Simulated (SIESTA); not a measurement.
## BeSe under changes of volume

One of the cells (16.616 Å³/atom); the others are scaled copies at fixed shape and fractional positions:

```
Se Be
1.0
     0.00000    2.55179    2.55179
     2.55179    0.00000    2.55179
     2.55179    2.55179    0.00000
Se Be
1 1
Direct
  0.75000 0.75000 0.75000
  0.00000 0.00000 0.00000
```

```yaml
Program: SIESTA 5.4.2
Functional: PBE
Potentials_or_basis: PseudoDojo 0.4 standard (PBE files)
Basis: DZP (energy shift 0.003 Ry; two zetas on semicore shells)
Grid_cutoff: 800 Ry
Energy_shift: 0.003 Ry
k_mesh: 9 × 9 × 9
Occupations: fermi-dirac, width 0.05 eV
Spin: no spin polarisation
```

```csv
volume (Å³/atom),energy over the lowest point (meV/atom),pressure (GPa),gap on the mesh (eV)
15.313,86.48,14.7,2.74
15.639,57.67,12.9,2.78
15.965,36.16,8.1,2.82
16.616,16.18,4.3,2.89
16.942,?,?,?
17.268,0.00,2.0,2.96
```

What does the run at 16.942 Å³/atom give?

Energy over the lowest point 7.03 meV/atom; pressure 4.4 GPa; gap on the mesh 2.92 eV.

Worked out: A Birch-Murnaghan fit of order 3 (a polynomial in V^(-2/3)) to the other rows has no minimum within the range. It gives 8.35 meV/atom at 16.942 Å³/atom, against the run's 7.03, and -dE/dV = 3.7 GPa, against 4.4. A straight line through the other rows of the gap, of slope 1.82 eV per unit of ln V, gives 2.93 eV, against the run's 2.92.

Energies are extrapolated to zero smearing.

Caveats: short orbitals over semicore shells can move pressures by several GPa; an odd mesh through Γ misses points on the zone boundary, where band edges often lie; the basis of atomic orbitals isn't converged, which shifts pressures, moduli and gaps. Spin-orbit coupling on Se is left out.

Cost: 6 timed runs behind this (PBE single point; inputs of 2 atoms) took 33 to 37 s of wall time each (median 35 s), on one thread of Arm Neoverse V1. Launch command of the longest: `siesta BeSe.fdf > BeSe.out 2>&1`. The hosts were shared with other jobs.
